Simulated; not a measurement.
The system is LiBr.

```
CELL_PARAMETERS angstrom
0.00000 2.75065 2.75065
2.75065 0.00000 2.75065
2.75065 2.75065 0.00000
ATOMIC_POSITIONS crystal
Br 0.50000 0.50000 0.50000
Li 0.00000 0.00000 0.00000
```

Base run:

- Program: an electronic-structure code
- Functional: LDA
- Potentials or basis: all-electron LAPW, scalar-relativistic
- Cutoff: 142 eV (chosen from the basis error)
- Basis error allowed: 0.001 eV/atom
- k mesh: 8 × 8 × 8
- Occupations: fermi-dirac, width 0.05 eV
- Spin: no spin polarisation

Its results: band gap on the k mesh 4.64 eV, direct; pressure -2.8 GPa.

Problem. The run is repeated on the same cell with these changes: functional from LDA to r2SCAN. What comes out?

Solution. Band gap on the k mesh 5.82 eV, direct; pressure -0.3 GPa.

r2SCAN gives the wider gap, since meta-GGAs in the generalised Kohn-Sham scheme recover part of the derivative discontinuity.

Timing: of two timed runs behind this (inputs of 2 atoms), the shorter needed 6.3 s of wall time and the longer 7.7 s, on one thread of Arm Neoverse V1. The hosts were shared with other jobs. The program was a development build.
